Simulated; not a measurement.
One structure, 5 elements: LiCl, NaCl, KCl, RbCl, CsCl

Plane-wave DFT with scalar-relativistic PAW potentials, cutoff 500 eV, Γ-centred meshes chosen by cell and gap, Gaussian smearing with energies taken to zero width. Every cell was relaxed (cell and atoms) in a run of its own, within the symmetry of its start. Functional: r2SCAN.

All members share space group Fm-3m and the same sites; only the element on one set of sites changes (Li, Na, K, Rb, Cs). Members needn't be the stable form of their composition. Energies over the elements, where given, are against the elements' standard states in the same functional (H₂, N₂, O₂ and halogens uncorrected, Hg as a solid). The first member:

Space group Fm-3m (No. 225). a = 5.112 Å, b = 5.112 Å, c = 5.112 Å, α = 90.00°, β = 90.00°, γ = 90.00°
```tsv
atom	site	symmetry	x	y	z
Li	4a	m-3m	0.0000	0.0000	0.0000
Cl	4b	m-3m	0.5000	0.0000	0.0000
```

| compound | V (Å³/atom) | a (Å) | gap on mesh (eV) | energy over elements (eV/atom) |
| --- | --- | --- | --- | --- |
| LiCl | 16.70 | 5.112 | 7.29 | -2.071 |
| NaCl | 22.05 | 5.608 | 5.97 | -2.098 |
| RbCl | 36.16 | 6.613 | 5.55 | -2.225 |
| CsCl | 43.12 | 7.013 | 5.48 | -2.244 |

Q: Predict the member with K.

A: V (Å³/atom) 31.09, a (Å) 6.289, gap on mesh (eV) 5.83, energy over elements (eV/atom) -2.238. Interpolating linearly in period between Na and Rb would give 29.10 Å³/atom (6.4 % too small) and a gap of 5.76 eV, with -2.161 eV/atom over the elements. Over the whole series the volume grows at each step down the group; the gap narrows; binding against the elements is strongest for Cs.

Spin-orbit coupling is left out, which matters for the bands of heavy elements.

Timing: 11 timed runs behind this needed 3.6 to 39 s of wall time each (median 9 s), on 1 to 2 threads of Arm Neoverse V2 or Intel Xeon Platinum 8259CL (Skylake/Cascade Lake), where recorded. Some hosts were shared with other jobs. The program was a development build.
